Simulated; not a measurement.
IrOsRu, space group P3m1: an equation of state with a fit, run with the program's Python interface.

`irosru_eos.py`
```python
"""Bulk modulus of IrOsRu from an E(V) curve."""

import dft as az
import numpy as np

VECTORS = np.array([
    [2.727255, 0.0, 0.0],
    [-1.363628, 2.361872, 0.0],
    [0.0, 0.0, 6.673513],
])
SITES = [
    ("Ru", (1 / 3, 2 / 3, 0.661107)),
    ("Os", (2 / 3, 1 / 3, 0.338124)),
    ("Ir", (0.0, 0.0, 0.000769)),
]


def crystal_on(cell):
    crystal = az.Crystal(lattice=az.Lattice.of(cell))
    for symbol, position in SITES:
        crystal = crystal.atom(symbol, position)
    return crystal

# scale the volume, keep shape and fractions
volumes, energies = [], []
for scale in np.linspace(0.88, 1.12, 7):
    cell = VECTORS * scale ** (1 / 3)
    base = (
        crystal_on(cell).calculation()
        .functional("lda")
        .pseudopotentials("paw")
        .basis(420)
        .occupations(az.OccupationsMethod.COLD, width=0.05)
        .kpoints(12, 12, 5)
    )
    summary = base.run(threads=1, backend="cpu").report
    volumes.append(abs(np.linalg.det(cell)) / len(SITES))
    energies.append(summary["free_energy_ev"] / len(SITES))
    print(f"V = {volumes[-1]:8.4f} A^3/atom  F = {energies[-1]:.5f} eV/atom")

# third-order Birch-Murnaghan: a cubic in V^(-2/3)
x = np.array(volumes) ** (-2 / 3)
poly = np.polynomial.Polynomial.fit(x, energies, 3).convert()
roots = poly.deriv().roots()
x0 = min((r.real for r in roots if abs(r.imag) < 1e-9 and poly.deriv(2)(r.real) > 0), key=lambda r: abs(r - x.mean()))
v0 = x0 ** -1.5
b0 = 4 / 9 * poly.deriv(2)(x0) * v0 ** (-7 / 3) * 160.21766
b1 = 4 + 2 / 3 * x0 * poly.deriv(3)(x0) / poly.deriv(2)(x0)
print(f"V0 = {v0:.4f} A^3/atom, B0 = {b0:.1f} GPa, dB/dP = {b1:.2f}")
```

From its runs, with one value withheld:

| V (Å³/atom) | F less the lowest row shown (meV/atom) |
| --- | --- |
| 12.610 | 97.08 |
| 13.183 | 12.25 |
| 13.756 | 0.00 |
| 14.329 | 44.51 |
| 14.902 | ? |
| 15.475 | 256.30 |
| 16.048 | 405.65 |

What is the missing energy at 14.902 Å³ an atom?

A third-order Birch-Murnaghan fit, E = E0 + (9 V0 B0 / 16) [(t - 1)³ B' + (t - 1)² (6 - 4t)] with t = (V0/V)^(2/3), through the 6 rows shown gives V0 = 13.575 Å³, B0 = 404.0 GPa, B' = 4.92 and E0 = -2.94 meV. At V = 14.902 Å³, t = 0.93969, and the fit interpolates to 133.25 meV. The run gave 133.27 meV, a miss of 0.02 meV.

Reading the output:
- Shape and fractional positions are held along the curve, so the bulk modulus is an upper value where they are free to relax, by a factor of two or more in layered or hydrogen-bonded cells.
- Spin-orbit coupling, which matters for elements this heavy, is left out.
- This cell is a computed structure, which may not be the phase found in nature.
- Timing: 78 s on 1 thread of Arm Neoverse N1 (shared host), peak memory 0.44 GiB.
